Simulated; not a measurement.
## NbN: one input, then a changed one

The geometry is COD entry 1539168, unchecked; take it as a test cell.

First run: DFT, PBE, all-electron PAW with datasets made for the crystal, scalar-relativistic.

Command: `dft run input.yaml --threads 1 --pin off --max-ram 4096MiB --backend cpu --events-out ev --progress --plain --runs-dir out` The run took 40 s on 1 thread of Arm Neoverse V1, on a shared host, peak memory 0.77 GiB.

```yaml
crystal:
  lattice:
    - [2.9670011375, 0.0, 0.0]
    - [-1.4835005688, 2.5694983581, 0.0]
    - [0.0, 0.0, 5.538]
  atoms:
    - { symbol: Nb, position: [0.3333333333, 0.6666666667, 0.25] }
    - { symbol: Nb, position: [0.6666666667, 0.3333333333, 0.75] }
    - { symbol: "N", position: [0.0, 0.0, 0.0] }
    - { symbol: "N", position: [0.0, 0.0, 0.5] }
kpoints:
  mp_grid: { grid: [14, 14, 7] }
  band_path:
    path:
      - [0.0, 0.0, 0.0]
      - [0.5, 0.0, 0.0]
      - [0.3333333333, 0.3333333333, 0.0]
      - [0.0, 0.0, 0.0]
      - [0.0, 0.0, 0.5]
      - [0.5, 0.0, 0.5]
      - [0.3333333333, 0.3333333333, 0.5]
      - [0.0, 0.0, 0.5]
      - [0.5, 0.0, 0.5]
    npoints: 8
scf:
  occupations: { method: fermi_dirac, width: 0.05 }
hamiltonian:
  xc: pbe
  pseudopotentials: { kind: all_electron, datasets: crystal }
output:
  forces: true
  stress: true
  eigenvalues: true
  efg: { contact_densities: true }
```

Result: converged; pressure 5.42 GPa; no gap on the k mesh; 9 SCF iterations.

The input is then changed:

```diff
@@ -25,4 +25,6 @@
 scf:
   occupations: { method: fermi_dirac, width: 0.05 }
+  convergence: { dr2_threshold: 0.0001 }
+  algorithm: direct_min
 hamiltonian:
   xc: pbe
```

Q: What does the second run give?

A: It was refused before any iteration. The program says:
```
Error: hamiltonian.pseudopotentials.datasets: crystal, beside a feature not held to (scf.algorithm: direct_min / scf.convergence.dm_fallback; scf.algorithm: direct_min) — the datasets of this kind: all_electron run are made for its crystal, and no such run has been held to what stands beside, or a reason given rules it out; change each as told or leave it out, or set another kind (and leave the keys of all_electron out)
```
